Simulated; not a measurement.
# Work and stress of cleavage in Al$_{3}$Ni$_{2}$

Level of theory: DFT PBE, scalar-relativistic, plane waves, PAW. Settings: plane waves to 420 eV, k-mesh 13×13×5 (Γ-centred), Gaussian smearing 0.15 eV. No spin polarisation. A magnetic state may lie lower. Energies are free energies at this smearing, counted from the undisturbed cell; pressure is positive in compression.

Reference structure (relaxed at this level):

```yaml
crystal:
  lattice:
    - [-4.04274, 0.00000, 0.00000]
    - [-2.02137, -3.50112, 0.00000]
    - [0.00000, 0.00000, 9.81073]
  atoms:
    - { symbol: Al, position: [0.00000, 0.00000, 0.37525] }
    - { symbol: Al, position: [0.00000, 0.00000, 0.87525] }
    - { symbol: Al, position: [0.33333, 0.33333, 0.19906] }
    - { symbol: Al, position: [0.33333, 0.33333, 0.69906] }
    - { symbol: Al, position: [0.66667, 0.66667, 0.05144] }
    - { symbol: Al, position: [0.66667, 0.66667, 0.55144] }
    - { symbol: Ni, position: [0.33333, 0.33333, 0.94854] }
    - { symbol: Ni, position: [0.33333, 0.33333, 0.44854] }
    - { symbol: Ni, position: [0.66667, 0.66667, 0.30196] }
    - { symbol: Ni, position: [0.66667, 0.66667, 0.80196] }
```

The cut lies on the cell's a–b face, a (0 0 1) plane (indices in the standard cell, whose axes needn't be the Cartesian ones shown) of area 14.15 Å², between layers 1.01 Å apart. Vector c is lengthened by d along the normal with the atoms' Cartesian places fixed: one unrelaxed cut a cell. The traction is positive where the two halves pull on each other.

```csv
d (Å),energy (J/m²),traction (GPa)
0.00,0.00,0.0
0.50,0.90,27.5
1.00,2.29,26.1
2.00,4.13,11.1
3.00,4.77,3.0
6.00,4.96,0.0
```

Q: What are the work of separation and the cleavage stress, and do they fit the universal binding curve?

A: The energy levels off near W ≈ 4.96 J/m² (the traction is down to 0.0 GPa), the energy of the two unrelaxed faces, 2.48 J/m² each on average. The largest sampled traction is 27.5 GPa at d = 0.50 Å, and a parabola through it and its two neighbours peaks at σ_max ≈ 30.4 GPa, d ≈ 0.73 Å. The curve E = W[1 − (1 + d/ℓ)exp(−d/ℓ)] peaks in traction at d = ℓ with σ_max = W/(eℓ); with 1 J/m² per Å = 10 GPa this W and σ_max give ℓ = 0.60 Å. A parabola through that curve at the same three d peaks at 0.69 Å, against 0.73 Å here, a fair fit. Real crystals break at far lower stress, because cracks concentrate it, and on the plane of lowest W, which needn't be this one.

The cut is rigid; relaxing the faces lowers these energies and usually the stresses.

In a metal these slopes depend on the k mesh and the smearing.

Cost: 6 runs of about 10 core-minutes in all, on Arm Neoverse V1 (shared hosts).